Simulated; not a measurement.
Structure optimisation: phosphorus, black phosphorus

Method: DFT, RPBE, plane waves (420 eV) with PAW, scalar-relativistic. (PAW data from PBE, frozen cores regenerated.)

k-point mesh 6×6×4, Fermi-Dirac smearing 0.05 eV, no spin polarisation. Cell and atoms relax.

Starting structure:

```xyz
4
Lattice="1.6550 -5.2500 0.0000 1.6550 5.2500 0.0000 0.0000 0.0000 4.3800" Properties=species:S:1:pos:R:3 pbc="T T T"
P     1.6550    4.2210    3.9858
P     1.6550   -1.0290    2.5842
P     1.6550   -4.2210    0.3942
P     1.6550    1.0290    1.7958
```

Q: The pressure at the start is 8.2 GPa. By how much does the volume change?

A: From 19.03 to 28.45 Å³ per atom, 49.5 %. The final cell has a = 3.328 Å, b = 14.395 Å, c = 4.750 Å.

Q: How much energy does the relaxation gain?

A: 89.7 meV per atom.

This functional, with no dispersion term, lets the cell expand far past the measured one.

Cost: the RPBE relaxation behind this (4 atoms in its input) took 77 s (wall time) on one thread (processor not recorded). The program was a development build.
